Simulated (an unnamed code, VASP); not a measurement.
**Si24ClO47 (Cl_O) in two plane-wave programs**

Wanted: the spread between two codes on one cell, functional and k mesh. Of the first pair: The structure shown is the start of the unnamed-code relaxation below; VASP solves that cell, so the two are compared at the walk's first step.

Calculated with the unnamed code; plane waves, with VASP 6.6.1 beside it; HSE06.

## 1. The structure

The cell holds 72 atoms: 24 Si, 47 O and 1 Cl. Its edges and angles: a = 9.842 Å, b = 9.842 Å, c = 10.833 Å, α = 90.0°, β = 90.0°, γ = 120.0°. It derives from SiO2 (SiO2 (P3_121)). Nearest the centre at fractional (0.293, 0.428, 0.559): Cl72 at 0.56 Å, Si4 at 2.01 Å, Si12 at 2.49 Å, O32 at 2.55 Å, O46 at 2.75 Å, O25 at 2.79 Å, O33 at 2.84 Å, O30 at 3.12 Å. The cell carries charge −1.

Coordinates:

```xyz
72
Lattice="9.8422 0.0000 0.0000 -4.9211 8.5236 0.0000 0.0000 0.0000 10.8331" Properties=species:S:1:pos:R:3 pbc="T T T"
Si    1.2666    2.3722   10.7590
Si   -0.9936    1.9942    3.5463
Si    2.3725    0.1741    1.7346
Si    1.5401    1.9398    5.3028
Si   -1.2218    2.1375    8.9137
Si   -2.6537    8.2949    7.2837
Si   -1.2913    6.5222    0.0938
Si   -3.4542    6.3587    3.6413
Si   -0.0163    4.3714    1.8315
Si   -1.0432    6.2530    5.5296
Si    6.2822    5.9808    8.9447
Si   -0.9818    4.7760    7.3959
Si    6.1751    2.2962   10.7563
Si    4.0397    1.9888    3.5085
Si    7.2843    0.0195    1.7252
Si    6.4197    2.2295    5.3553
Si    3.7117    1.8989    8.9401
Si    2.3609    8.4908    7.2324
Si    3.6784    6.4379   10.7162
Si    1.4060    6.3240    3.6185
Si    4.7631    4.3892    1.7976
Si    3.8947    6.4840    5.4347
Si    1.0914    6.3267    9.0362
Si    4.7611    4.0825    7.1845
O     0.4755    1.6447    4.1328
O     0.7967    3.7850    0.5603
O    -0.9154    3.1906    2.4691
O     1.3626    1.3042    1.1552
O     3.6280    0.8045    2.5227
O     3.0451    1.9250    4.7653
O     0.2071    1.9206    9.6349
O    -1.1510    3.1445    7.6470
O     1.3909    0.9166    6.5156
O     3.1953    0.4707    8.4195
O     2.7098    2.5260   10.0539
O    -2.0623    5.8694    4.2978
O    -1.8847    7.9590    0.4929
O    -3.3134    7.6760    2.7140
O    -0.9432    5.6074    1.3886
O     1.0159    4.9108    2.9417
O     0.3641    6.6916    4.7989
O    -2.4326    5.7550   10.1469
O    -1.6551    7.6233    6.1923
O    -3.7248    7.3724    8.0243
O    -2.3444    5.4600    7.8080
O     0.3265    5.0853    8.3558
O     0.0941    6.8867   10.1720
O     5.5368    1.8046    4.0643
O     5.5770    3.5891    0.6637
O     3.9038    3.3854    2.7290
O     6.3757    1.1697    1.0634
O     8.2765    0.6716    2.8327
O     7.9140    2.4660    4.7833
O     5.1603    1.7321    9.6318
O     5.8331    3.5512    6.0684
O     3.8033    2.8539    7.6330
O     6.3848    1.0346    6.4272
O     8.1276    0.6962    8.3870
O     7.5807    2.6592   10.0487
O     2.8972    6.1696    4.2083
O     3.2167    7.8526    0.5504
O     1.4111    7.4827    2.4881
O     3.7008    5.3817    1.1251
O     5.8216    5.1505    2.7458
O     5.3644    6.7457    4.8324
O     2.5141    5.9404    9.6858
O     3.3875    7.8028    6.1994
O     1.3449    7.4331    7.8846
O     3.9080    5.2371    6.4471
O     5.3616    4.6474    8.5486
O     5.1026    6.5730   10.0611
Cl    1.2928    3.8402    5.9201
```

## 2. The unnamed code: relaxation, HSE06

The unnamed code runs on its PAW soft_1 files.

The two programs are compared at the cell with which this relaxation starts, whose forces are those of its first step.

input.yaml reads:

```yaml
crystal:
  checkpoint: "../qm1.relax.run"
  host: checkpoint
total_charge: -1
basis:
  ecutwfc: 420
  xc_grid: 2
hamiltonian:
  xc: hse06
  pseudopotentials: { kind: paw, paw: { folder: soft_1 } }
kpoints:
  mp_grid: { grid: [1, 1, 1] }
scf:
  occupations: { method: fixed }
  max_iter: 100
output:
  forces: true
  charged_corrections:
    epsilon: [2.49, 2.49, 2.52]
    static_epsilon: [4.64, 4.64, 4.86]
    defect_position: [0.293394, 0.427912, 0.558959]
relax:
  f_tol: 0.03
  max_steps: 40
  escape_saddle: false
checkpoint:
  write: "../qm1.hrelax.run"
  compress: false
  write_wavefunctions: true
  write_every: 100000
```

Command:

```console
$ dft run input.yaml --threads 8 --pin off --max-ram 18841MiB --backend cpu --events-out ev --progress --plain --runs-dir out
```

Numbers of over 12 decimals in the logs are rounded to 6 here.

Output:

```text
crystal.checkpoint: the structure is that of <dir>, a `relax` run, at its step 37: its result, under r2scan at a charge of -1 e; 72 atoms read, 0 with a starting moment; this deck's functional is hse06; no density is read with it (checkpoint.read); crystal.structure_sha256 for this input is
exact exchange: scf.exx.singularity resolves to wigner_seitz, which cuts the screened interaction at the faces of the exchange supercell's Wigner-Seitz cell, so that each pair interacts once, at the shortest of its separations (the periodic images that this leaves out come, for a point-like exchange hole, to about 0.009 eV on a filled level). The cut falls within the interaction's reach, and what an exchange supercel [...]
Engine: dft, aarch64-unknown-linux-gnu
Pseudopotentials: kind: paw
Pseudopotential: Si, paw, valence charge 4, recommended cutoff 420 eV (normal), soft_1/Si.paw
Pseudopotential: O, paw, valence charge 6, recommended cutoff 420 eV (normal), soft_1/O.paw
Pseudopotential: Cl, paw, valence charge 7, recommended cutoff 420 eV (normal), soft_1/Cl.paw
Functional definition: HSE06
  parameter a = 0.25
  parameter omega = 0.11/bohr
  exchange = pbe_x - a*pbe_x_sr(omega) + a*exact_x_sr(omega)
  correlation = pbe_c
davidson cushion auto → on  (no smearing: the cushion is to keep the highest requested band from converging to the state above it; pin scf.eigensolver.cushion to override)
Crystal: 72 atoms, lattice volume = 908.797 Å³
Basis set: ecut = 420 eV, 17845 PW (Γ), exchange–correlation on 144×144×150 points (8 copies of the dense FFT grid, shifted against one another)
Bands: 265, of which v1, the nominal top of the filled ones, is band 193 counted from 1 (192 counted from 0)
Symmetry: 1 space group operations
Space group: P1 (ITA 1), of the structure as read, at distance tolerance 9.7e-5 Å
k-points: 1
Non-local potential: Si, projectors of the file, l = 0: 2, l = 1: 2, l = 2: 1
Non-local potential: O, projectors of the file, l = 0: 2, l = 1: 2, l = 2: 1
Non-local potential: Cl, projectors of the file, l = 0: 2, l = 1: 2, l = 2: 1
PAW form: soft (Blöchl's): semilocal exchange-correlation on the pseudo side does not see the compensation charge
PAW frozen core: Si, regenerated for the run's functional, and the local potential with it (the file was generated under x = pbe(κ = 0.804, μ = 0.219515), c = pbe(β = 0.066725))
PAW frozen core: O, regenerated for the run's functional, and the local potential with it (the file was generated under x = pbe(κ = 0.804, μ = 0.219515), c = pbe(β = 0.066725))
PAW frozen core: Cl, regenerated for the run's functional, and the local potential with it (the file was generated under x = pbe(κ = 0.804, μ = 0.219515), c = pbe(β = 0.066725))
PAW one-centre angular grid: Si, 110 points (default); XC on 64 Gauss nodes
PAW one-centre angular grid: O, 110 points (default); XC on 96 Gauss nodes
PAW one-centre angular grid: Cl, 110 points (default); XC on 64 Gauss nodes
Initial density: superposition of atomic densities (chi_scale 0.1, normalization cell, long waves kept (reshape's long-wave potential 0.18 eV rms))
Initial wavefunctions: pseudopotential atomic-orbital guess
Functional: x = pbe(κ = 0.804, μ = 0.219515), c = pbe(β = 0.066725), warm-up for x = pbe(κ = 0.804, μ = 0.219515) + 0.25 (exact − pbe) at short range (hse, ω = 0.207870 Å⁻¹), c = pbe(β = 0.066725); HSE06 as pw.x's `hse` composes it (authors' and Libxc's form: `xc: wpbeh`)
SCF iter   1: F=—  HF=-43114.715040 eV  |F-HF|=—  |Δ(HF+E_count)|=         —  Δρ=1.28e-1  dr2=1.33e2  ethr=1.00e-1  ⟨swp⟩=5.0  Hψ=973  notcnv=0
preconditioner: auto → none  [insulator: Δε(μ)=5.705 eV  Ē_g=17.824 eV  n_scr=212 (ndim 8)  ℏωp=24.2 eV  f_vac=0.013]
SCF iter   2: F=—  HF=-43083.017767 eV  |F-HF|=—  |Δ(HF+E_count)|=    3.17e1  Δρ=6.62e-2  dr2=1.73e1  ethr=3.46e-2  ⟨swp⟩=4.0  Hψ=799  notcnv=0
[...]
--- Band table (eV) ---
  k-point 0: bands = [... 189 lower, 1.6544, 2.1144, 2.1680, 3.0596, 9.2004, 9.8835, 10.5658, 11.0282, ... 43 higher]
  guard bands above this table: 25 of the run's 265 bands. The solve was not asked for them (output.publish_guard_bands: true or output.eigenvalues: true publishes all)
--- Relaxed structure (11 steps of the walk, 10 accepted, 0 SCFs on fresh bases) ---
  F+E_penalty+E_count = -43088.46930772 eV   max|allowed force component| = 1.897e-2 eV/Å
  atoms:
    - { symbol: Si, position: [0.266752, 0.277226, -0.00718136] }
    - { symbol: Si, position: [0.015232, 0.233477, 0.327596] }
    - { symbol: Si, position: [0.252177, 0.021413, 0.160737] }
    - { symbol: O, position: [0.143229, 0.192141, 0.382213] }
    - { symbol: O, position: [0.302027, 0.442064, 0.052602] }
    - { symbol: O, position: [0.094295, 0.374034, 0.228924] }
    - { symbol: O, position: [0.213189, 0.150837, 0.105048] }
    - { symbol: O, position: [0.418027, 0.100134, 0.231235] }
    - { symbol: O, position: [0.422448, 0.228936, 0.439261] }
    - { symbol: Si, position: [0.269553, 0.227885, 0.489386] }
    - { symbol: Si, position: [0.00143339, 0.251394, 0.822254] }
    - { symbol: Si, position: [0.218173, -0.026248, 0.672158] }
    - { symbol: O, position: [0.133301, 0.225896, 0.889167] }
    - { symbol: Cl, position: [0.353219, 0.450112, 0.546482] }
    - { symbol: O, position: [0.068188, 0.370547, 0.706240] }
    - { symbol: O, position: [0.196511, 0.107881, 0.601164] }
    - { symbol: O, position: [0.352851, 0.055874, 0.777104] }
    - { symbol: O, position: [0.422348, 0.296081, 0.927650] }
    - { symbol: Si, position: [0.250151, 0.764021, 0.00911338] }
    - { symbol: Si, position: [0.023090, 0.747594, 0.336418] }
    - { symbol: Si, position: [0.254181, 0.511682, 0.169171] }
    - { symbol: O, position: [0.133609, 0.688692, 0.398164] }
    - { symbol: O, position: [0.275683, 0.932093, 0.048244] }
    - { symbol: O, position: [0.117270, 0.904105, 0.253772] }
    - { symbol: O, position: [0.231234, 0.655156, 0.127290] }
    - { symbol: O, position: [0.391137, 0.576489, 0.271024] }
    - { symbol: O, position: [0.428176, 0.784865, 0.442338] }
    - { symbol: Si, position: [0.260549, 0.733943, 0.510761] }
    - { symbol: Si, position: [-0.010061, 0.702838, 0.824777] }
    - { symbol: Si, position: [0.181787, 0.561339, 0.683089] }
    - { symbol: O, position: [0.089319, 0.676666, 0.937156] }
    - { symbol: O, position: [0.279850, 0.894921, 0.571621] }
    - { symbol: O, position: [0.055194, 0.865717, 0.739909] }
    - { symbol: O, position: [0.085157, 0.642866, 0.721634] }
    - { symbol: O, position: [0.333216, 0.597529, 0.770598] }
    - { symbol: O, position: [0.411689, 0.806703, 0.939007] }
    - { symbol: Si, position: [0.761685, 0.267932, -0.00702349] }
    - { symbol: Si, position: [0.528217, 0.236075, 0.324401] }
    - { symbol: Si, position: [0.741148, 0.00106017, 0.159371] }
    - { symbol: O, position: [0.666395, 0.210252, 0.376308] }
[...]
- { symbol: Si, position: [0.781871, 0.260059, 0.494497] }
    - { symbol: Si, position: [0.488311, 0.223207, 0.825499] }
    - { symbol: Si, position: [0.738202, -0.00449167, 0.667821] }
[...]
- { symbol: Si, position: [0.751373, 0.754513, -0.011409] }
    - { symbol: Si, position: [0.512746, 0.741887, 0.333931] }
    - { symbol: Si, position: [0.744348, 0.515728, 0.165678] }
[...]
- { symbol: O, position: [0.898299, 0.608567, 0.250286] }
    - { symbol: O, position: [0.938319, 0.789881, 0.445159] }
    - { symbol: Si, position: [0.774119, 0.758899, 0.501342] }
    - { symbol: Si, position: [0.482021, 0.742761, 0.834698] }
    - { symbol: Si, position: [0.723151, 0.478404, 0.662728] }
    - { symbol: O, position: [0.603063, 0.697078, 0.894972] }
    - { symbol: O, position: [0.800108, 0.912443, 0.573451] }
    - { symbol: O, position: [0.573758, 0.873968, 0.729902] }
    - { symbol: O, position: [0.702189, 0.611511, 0.593264] }
    - { symbol: O, position: [0.819066, 0.546597, 0.787221] }
    - { symbol: O, position: [0.903234, 0.772001, 0.926059] }
```

It took 5.5 min on 8 threads of Arm Neoverse V2, shared host; peak memory 2.2 GiB.

## 3. VASP: single point, HSE06, start cell, pair 1

The same cell, functional and mesh now go to VASP, with its own data sets.

Lines of VASP's logs that name or quote its potential files are left out.

The run reads the wave functions of an earlier VASP run, which isn't shown here.

INCAR reads:

```
SYSTEM = Si24ClO47
PREC = Accurate
ENCUT = 520
EDIFF = 1E-06
NELM = 100
ISMEAR = 0
SIGMA = 0.01
LREAL = Auto
ALGO = Normal
LHFCALC = .TRUE.
AEXX = 0.25
GGA = PE
HFSCREEN = 0.208
LASPH = .TRUE.
NELECT = 386
NBANDS = 243
PRECFOCK = Fast
LORBIT = 11
LWAVE = .FALSE.
LCHARG = .FALSE.
ISIF = 2
```

POSCAR reads:

```
Si24ClO47
1.0
    9.8422041343      0.0000000000      0.0000000000
   -4.9211020672      8.5235988096      0.0000000000
    0.0000000000      0.0000000000     10.8330695259
Si O Cl
24 47 1
Direct
    0.2678406014      0.2783067403      0.9931580795
    0.0160256607      0.2339605658      0.3273541254
    0.2512647059      0.0204254100      0.1601241454
    0.2702713382      0.2275839165      0.4894977354
    0.0012501522      0.2507782273      0.8228215446
    0.2169579851      0.9731728340      0.6723578190
    0.2513987162      0.7651986145      0.0086595032
    0.0220548026      0.7460168107      0.3361323392
    0.2547725034      0.5128532088      0.1690687017
    0.2608165742      0.7336106661      0.5104330759
    0.9891324596      0.7016746252      0.8256878605
    0.1804147401      0.5603286953      0.6827179483
    0.7621056553      0.2693966541      0.9929159506
    0.5271124126      0.2333237456      0.3238683174
    0.7412541648      0.0022915203      0.1592513549
    0.7830489666      0.2615692092      0.4943491766
    0.4885047203      0.2227765575      0.8252620348
    0.7379484319      0.9961529161      0.6676206575
    0.7513905718      0.7553077220      0.9892099834
    0.5138292712      0.7419438832      0.3340211185
    0.7414177372      0.5149451655      0.1659319176
    0.7760718980      0.7607151797      0.5016763704
    0.4820195570      0.7422583044      0.8341310815
    0.7232237521      0.4789595441      0.6632052885
    0.1447874425      0.1929585187      0.3814987977
    0.3029748012      0.4440598490      0.0517254134
    0.0941520103      0.3743247508      0.2279262580
    0.2149532890      0.1530118943      0.1066338582
    0.4158086854      0.0943898250      0.2328667783
    0.4223200294      0.2258483820      0.4398806810
    0.1337104901      0.2253304083      0.8893947350
    0.0675122989      0.3689122482      0.7058928203
    0.1950864097      0.1075397869      0.6014534463
    0.3522655878      0.0552270245      0.7772075107
    0.4234986980      0.2963565105      0.9280747230
    0.1347680166      0.6886076094      0.3967300302
    0.2753876945      0.9337599267      0.0454973541
    0.1136320856      0.9005631508      0.2505282546
    0.2330978267      0.6578661344      0.1281773367
    0.3912910303      0.5761400917      0.2715492588
    0.4295247947      0.7850661615      0.4429868181
    0.0904275512      0.6751852273      0.9366620399
    0.2790256630      0.8943745676      0.5716112119
    0.0540154644      0.8649361807      0.7407238531
    0.0820941213      0.6405784836      0.7207537976
    0.3314863752      0.5966191175      0.7713265368
    0.4135419693      0.8079559062      0.9389775424
    0.6684181578      0.2117198428      0.3751797208
    0.7771816510      0.4210758953      0.0612685997
    0.5952292229      0.3971780084      0.2519098574
    0.7164056961      0.1372292416      0.0981598057
    0.8803165516      0.0787911321      0.2614866445
    0.9487447548      0.2893186382      0.4415458600
    0.6259086822      0.2032132247      0.8891133743
    0.8009769259      0.4166370426      0.5601757642
    0.5538414588      0.3348214837      0.7046029735
    0.7094086852      0.1213821794      0.5932969400
    0.8666283254      0.0816831031      0.7742042068
    0.9262140251      0.3119857069      0.9275924959
    0.6562816829      0.7238243068      0.3884695829
    0.7874639705      0.9212774059      0.0508084065
    0.5823102787      0.8778815342      0.2296717467
    0.6917086460      0.6313833065      0.1038570829
    0.8936247344      0.6042620160      0.2534605721
    0.9407410626      0.7914090223      0.4460784627
    0.6039083156      0.6969347259      0.8940913724
    0.8018992501      0.9154378537      0.5722640278
    0.5726750348      0.8720616920      0.7278282468
    0.7042732261      0.6144216917      0.5951316923
    0.8173781607      0.5452377691      0.7891166931
    0.9040191755      0.7711492700      0.9287361238
    0.3566213455      0.4505375119      0.5464843538
```

KPOINTS reads:

```
Automatic mesh
0
Gamma
1 1 1
0 0 0
```

The projector-augmented-wave data sets are Si, O and Cl (PBE family, release 64).

Command:

```console
$ export OMP_NUM_THREADS=3
$ mpirun -np 1 vasp_gam
```

Output:

```text
[banner, memory and clock lines left out]
running    1 mpi-ranks, on    1 nodes
[...]
Offloading initialized ...    1 GPUs detected
[...]
LDA part: xc-table for (Slater+PW92), standard interpolation
 found WAVECAR, reading the header
 POSCAR, INCAR and KPOINTS ok, starting setup
[...]
reading WAVECAR
 the WAVECAR file was read successfully
 initial charge from wavefunction
 entering main loop
       N       E                     dE             d eps       ncg     rms          rms(c)
DAV:   1    -0.683672058872E+03   -0.68367E+03   -0.11412E+01   564   0.867E+00    0.155E+01
DAV:   2    -0.683765296162E+03   -0.93237E-01   -0.49786E-01   580   0.148E+00    0.114E+01
DAV:   3    -0.683728439837E+03    0.36856E-01   -0.41800E-02   580   0.436E-01    0.683E+00
DAV:   4    -0.683720415913E+03    0.80239E-02   -0.14712E-02   572   0.236E-01    0.390E+00
[...]
DAV:   9    -0.683716895126E+03    0.19472E-04   -0.17240E-05   580   0.133E-02    0.230E-01
DAV:  10    -0.683716891066E+03    0.40602E-05   -0.61732E-06   564   0.865E-03    0.130E-01
DAV:  11    -0.683716890837E+03    0.22922E-06   -0.19554E-06   388   0.577E-03
   1 F= -.68371689E+03 E0= -.68371689E+03  d E =-.175773E-41
```

Parts of OUTCAR (step 3):

```text
  Total       10.9191081     16.1432442     13.7537486      0.7087270      5.8540598     -0.2164569
  in kB       19.2500051     28.4599741     24.2473770      1.2494609     10.3205023     -0.3816060
  external PRESSURE =      23.9857854 kB  Pullay stress =       0.0000000 kB

 POSITION                                       TOTAL-FORCE (eV/Angst)
 -----------------------------------------------------------------------------------
      1.26657      2.37218     10.75895         0.001288     -0.002162     -0.021241
     -0.99362      1.99419      3.54625         0.020078     -0.011523     -0.015191
      2.37248      0.17410      1.73464        -0.004353     -0.023123     -0.008603
      1.54010      1.93983      5.30276        -0.003720      0.087095      0.044715
     -1.22180      2.13753      8.91368         0.019212     -0.038082      0.038985
     -2.65374      8.29493      7.28370         0.005587      0.013921     -0.014920
     -1.29130      6.52225      0.09381        -0.003723      0.021035      0.027388
     -3.45416      6.35875      3.64135        -0.004925     -0.004437     -0.024298
     -0.01628      4.37136      1.83153        -0.023417     -0.005284     -0.003020
     -1.04316      6.25300      5.52956        -0.006339      0.090349     -0.039359
      6.28223      5.98079      8.94473        -0.004967     -0.007795      0.016410
     -0.98176      4.77602      7.39593         0.031057     -0.045399      0.089450
      6.17507      2.29623     10.75633        -0.016639      0.011410      0.011091
      4.03974      1.98876      3.50849         0.002671     -0.022842      0.032363
[...]
-----------------------------------------------------------------------------------
    total drift:                                0.003444      0.004375      0.008139

  FREE ENERGIE OF THE ION-ELECTRON SYSTEM (eV)
  ---------------------------------------------------
  free  energy   TOTEN  =      -683.7168908370 eV

  energy  without entropy=     -683.7168908370  energy(sigma->0) =     -683.71689084

[... 3 further parts left out ...]
[key lines of the parts left out:]
E-fermi :   1.6808
```

The run ends at a pressure of 2.40 GPa, with forces up to 0.15 eV/Å.

## 4. Side by side

Known differences besides the potentials themselves: exact exchange at q = 0 is treated differently, which shows on coarse meshes; VASP keeps PBE cores, the unnamed code makes them for the functional; fixed occupations in the unnamed code, narrow Gaussian smearing in VASP; the cutoff is 420 eV in the unnamed code and 520 eV in VASP (PREC = Accurate, projectors in real space); VASP takes a coarser grid for exact exchange (PRECFOCK = Fast). Total energies have different zeros and are not compared.

Forces on 8 of the 72 atoms, those with the largest forces and the largest differences (eV/Å; atoms numbered as in POSCAR):

```
atom        unnamed x, y, z            VASP x, y, z
 Si4   0.015, -0.031, 0.003    -0.004, 0.087, 0.045
Si10  -0.029, 0.100, -0.058   -0.006, 0.090, -0.039
Si12  -0.006, -0.027, 0.142    0.031, -0.045, 0.089
 O33  0.067, -0.002, -0.036   0.099, -0.026, -0.028
 O37   0.001, -0.043, 0.077    0.000, -0.067, 0.092
 O39  0.041, -0.043, -0.056   0.054, -0.033, -0.086
 O44   0.090, -0.012, 0.017    0.091, -0.050, 0.024
Cl72  -0.060, -0.045, 0.013  -0.049, -0.137, -0.017
```

The forces differ by 20 meV/Å r.m.s., which is 44.3 % of the r.m.s. force of 0.046 eV/Å (both taken over all components). The cell carries a charge of -1 e against a uniform background, so its pressure also hangs on how the neutralising background is counted, and in a defect's cell a gap may be the spacing between its levels.

## 5. The unnamed code: relaxation, HSE06

This run makes the geometry at which the two programs are then compared.

The structure compared here is the end of the unnamed-code relaxation.

This is the run of step 2 again, met here at its other cell.

[end of part 1 of 2]

[Lines on the potential files, build, host, timing and source positions are cut from VASP's logs without a mark.]

[Logs are printed without paths, hosts, clocks, repeated set-up lines and the standing remarks that a program may print on its own settings, such as how far it seeks lower states.]

[Hosts, paths, dates, database ids (printed as entryN), source tags and the programs' standing remarks are cut or masked in the printed files.]

[VASP runs that did not converge can be left out without a line of their own.]
